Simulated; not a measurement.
KYS$_{2}$: energy from the work of forces and stress

```xyz
4
Lattice="2.0108 1.1609 7.2947 -2.0108 1.1609 7.2947 0.0000 -2.3219 7.2947" Properties=species:S:1:pos:R:3 pbc="T T T"
K     0.0000    0.0000    0.0000
Y     0.0000    0.0000   10.9420
S     0.0000    0.0000    5.1305
S     0.0000    0.0000   16.7535
```

Computed with DFT PBE, scalar-relativistic, plane waves, PAW.

Settings: cutoff 420 eV, Γ-centred mesh 9×9×9 on the computed 4-atom cell, Gaussian smearing of 0.02 eV; no spin polarisation.

At the start the stress (GPa, compression positive, xx yy zz yz xz xy) is 1.19 1.19 1.13 0.00 0.00 0.00 and the forces (eV/Å) are K1 (0.00, 0.00, 0.00); Y2 (0.00, 0.00, 0.00); S3 (0.00, 0.00, 0.03); S4 (0.00, 0.00, -0.03). Each variant moves atoms by u and then strains the cell by ε, so an atom ends at (r + u)(1 + ε); shears are tensor components, each standing twice in ε. The starting volume is 102.17 Å³.

Variant 1: strain (xx yy zz yz xz xy, %) -2.81 -2.48 -2.03 0.19 -1.00 -0.47, moves (Å) S3 (0.143, -0.235, -0.223); S4 (-0.143, 0.235, 0.223). There the stress is 20.53 9.28 13.74 7.09 -5.71 -2.68 GPa and the forces (eV/Å) are K1 (0.00, 0.00, 0.00); Y2 (0.00, 0.00, 0.00); S3 (-1.50, 2.04, 3.39); S4 (1.50, -2.04, -3.39).

Variant 2: strain (xx yy zz yz xz xy, %) -3.22 -3.22 2.78 0.00 0.00 0.00, moves (Å) S3 (0.000, 0.000, -0.212); S4 (0.000, 0.000, 0.212). There the stress is 10.91 10.91 5.92 0.00 0.00 0.00 GPa and the forces (eV/Å) are K1 (0.00, 0.00, 0.00); Y2 (0.00, 0.00, 0.00); S3 (0.00, 0.00, 2.36); S4 (0.00, 0.00, -2.36).

Variant 3: strain (xx yy zz yz xz xy, %) -0.09 -0.09 1.41 0.00 0.00 0.00, moves (Å) S3 (0.000, 0.000, 0.212); S4 (0.000, 0.000, -0.212). There the stress is -0.91 -0.91 -4.63 0.00 0.00 0.00 GPa and the forces (eV/Å) are K1 (0.00, 0.00, 0.00); Y2 (0.00, 0.00, 0.00); S3 (0.00, 0.00, -1.80); S4 (0.00, 0.00, 1.80).

Variant 4: strain (xx yy zz yz xz xy, %) 3.18 3.18 -2.82 0.00 0.00 0.00, moves (Å) S3 (0.000, 0.000, 0.085); S4 (0.000, 0.000, -0.085). There the stress is -2.81 -2.81 -0.14 0.00 0.00 0.00 GPa and the forces (eV/Å) are K1 (0.00, 0.00, 0.00); Y2 (0.00, 0.00, 0.00); S3 (0.00, 0.00, -0.72); S4 (0.00, 0.00, 0.72).

Problem. Estimate each change of free energy from forces and stresses by the trapezoid rule along the path (r + tu)(1 + tε), t from 0 to 1, and compare with the computed change.

Solution. The derivative of the energy along the path is −F·u(1 + tε) for the atoms and −V σ(1 + tε)⁻¹ : ε for the cell, with F, σ and V taken at t (σ positive in compression; 1 eV/Å³ = 160.2 GPa). Averaging t = 0 and t = 1 gives, in meV per atom:
```csv
variant,work on atoms,work on cell,sum,computed
1,358.2,76.8,435.0,374.5
2,130.2,47.1,177.3,164.3
3,95.2,4.0,99.1,100.2
4,14.2,10.4,24.6,26.6
```

The rule is exact for a quadratic energy surface and overshoots a term ct³ by c/2, so the difference between the last two columns measures the net anharmonic part along the path (terms of opposite sign can cancel, and the finite basis adds a little): 1 to 16 % here. The largest difference belongs to a path far outside the harmonic range.

Cost: 5 timed runs behind this (PBE single point; inputs of 4 atoms) took 8.4 to 32 s of wall time each (median 8.5 s), on one thread (processor not recorded). The program was a development build.
